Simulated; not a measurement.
CdCu2GeSe4:

```
Cd Se Ge Cu
1.0
    -2.87410    2.87410    5.52665
     2.87410   -2.87410    5.52665
     2.87410    2.87410   -5.52665
Cd Se Ge Cu
1 4 1 2
Cartesian
  0.0000 0.0000 0.0000
  1.3192 -1.3192 4.0488
  1.3192 1.3192 7.0045
  -1.3192 1.3192 4.0488
  1.5549 1.5549 1.4778
  0.0000 0.0000 5.5267
  0.0000 2.8741 2.7633
  2.8741 0.0000 2.7633
```

Base run:

```yaml
Program: an electronic-structure code
Functional: PBE0
Potentials_or_basis: built-in PAW
Cutoff: "420 eV (not typed: the program's choice for these potentials)"
k_mesh: 4 × 4 × 4
Occupations: fermi-dirac, width 0.05 eV
Spin: no spin polarisation
```

Its results: band gap on the k mesh 1.57 eV, direct; pressure 1.3 GPa; largest force 0.105 eV/Å.

Question: The run is repeated on the same cell with these changes: functional from PBE0 to HSE06. What comes out?

Answer: Band gap on the k mesh 0.97 eV, direct; pressure 1.5 GPa; largest force 0.082 eV/Å.

Caveats: the PAW data sets come from PBE, with cores solved anew for the run's functional, which leaves a small shift of forces and pressure; the thresholds are loose for stress.

Wall time of the runs with 8 atoms in the input: PBE0 single point, 73 s; HSE06 band structure, 5.8 min. They ran on one NVIDIA H100 GPU, with 2 threads of AMD EPYC 7R13 (Zen 3). Each time covers all that its run computed. The hosts were shared with other jobs. The program was a development build.
